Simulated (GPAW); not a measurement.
Fe2Ge: relaxation of cell and atoms with PBEsol+D3

The system is Fe2Ge.

```
Ge Fe
1.0
     4.16363    0.00000    0.00000
    -2.08182    3.60581    0.00000
     0.00000    0.00000    2.62647
Ge Fe
1 2
Direct
  0.00000 0.00000 0.00000
  0.33333 0.66667 0.50000
  0.66667 0.33333 0.50000
```

The cell comes from a database or a generator and needn't be the stable form of this composition.

| Quantity | Value |
| --- | --- |
| Program | GPAW 26.7.0 |
| Task | relaxation of cell and atoms |
| Functional | PBEsol |
| Dispersion | D3 |
| Potentials or basis | PAW data sets generated in the run's folder for this functional |
| Cutoff | 600 eV |
| Basis | pw |
| k mesh | 5 × 5 × 7 |
| Occupations | fermi-dirac, width 0.05 eV |
| Spin | collinear spin, ferromagnetic start |
| Starting moments | [0.0, 3.0, 3.0] μB |
| Maxiter | 150 |
| Optimizer | BFGS |
| Fmax | 0.02 eV/Å |
| Max steps | 60 |
| Convergence | density=1e-05 forces=0.0001 |

The relaxed volume is 12.04 Å³/atom. The relaxed cell is a = 4.013 Å, b = 4.013 Å, c = 2.589 Å, α = 90.00°, β = 90.00°, γ = 120.00° and the space group after relaxing (to 0.05 Å) is P6/mmm (No. 191). The energy gained by relaxing is 33.0 meV/atom and the ionic steps are 7. The pressure after relaxing is -0.2 GPa. The band gap on the k mesh is none (metal or under the smearing width) and the net moment is 4.09 μB per cell. The site moments are Ge -0.00; Fe +1.98 μB and the dispersion energy per atom is -0.258 eV.

Stress tensor (GPa, compression positive):
```
-0.19  0.00  0.00
 0.00 -0.19  0.00
 0.00  0.00 -0.10
```

The path:
```tsv
step	energy change (eV)	largest force (eV/Å)	pressure (GPa)	volume (Å³)
1	0.0000	0.0000	-9.82	39.43
2	-0.0256	0.0000	-8.59	38.98
3	-0.0979	0.0000	0.23	36.19
4	-0.0984	0.0000	0.09	36.22
5	-0.1003	0.0000	-0.40	36.30
6	-0.1000	0.0000	-0.30	36.22
7	-0.0991	0.0000	-0.16	36.11
```

Final structure:
```yaml
crystal:
  lattice:
    - [4.01292, 0.00000, 0.00000]
    - [-2.00646, 3.47529, 0.00000]
    - [0.00000, 0.00000, 2.58921]
  atoms:
    - { symbol: Ge, position: [0.00000, 0.00000, 0.00000] }
    - { symbol: Fe, position: [0.33333, 0.66667, 0.50000] }
    - { symbol: Fe, position: [0.66667, 0.33333, 0.50000] }
```

Levels at points of the mesh, in eV from the Fermi level:
Spin up:
| k point | band 9 | band 10 | band 11 | band 12 | band 13 | band 14 | band 15 | band 16 |
| --- | --- | --- | --- | --- | --- | --- | --- | --- |
| (0.00, 0.00, 0.00) | -2.11 | -1.08 | -1.08 | 0.96 | 2.69 | 2.69 | 3.24 | 3.24 |
Spin down:
| k point | band 6 | band 7 | band 8 | band 9 | band 10 | band 11 |
| --- | --- | --- | --- | --- | --- | --- |
| (0.00, 0.00, 0.00) | -1.41 | -1.41 | 0.17 | 0.17 | 1.35 | 1.35 |

Wall time 2.9 min on 1 thread of Arm Neoverse V1, with other jobs on the host, peak memory 0.28 GiB.

Caveat: each step starts from the last one's moments, so a moment once lost doesn't come back; the real-space grid changes only in steps as the cell moves; pairwise dispersion overbinds metals, which lowers pressure and volume.
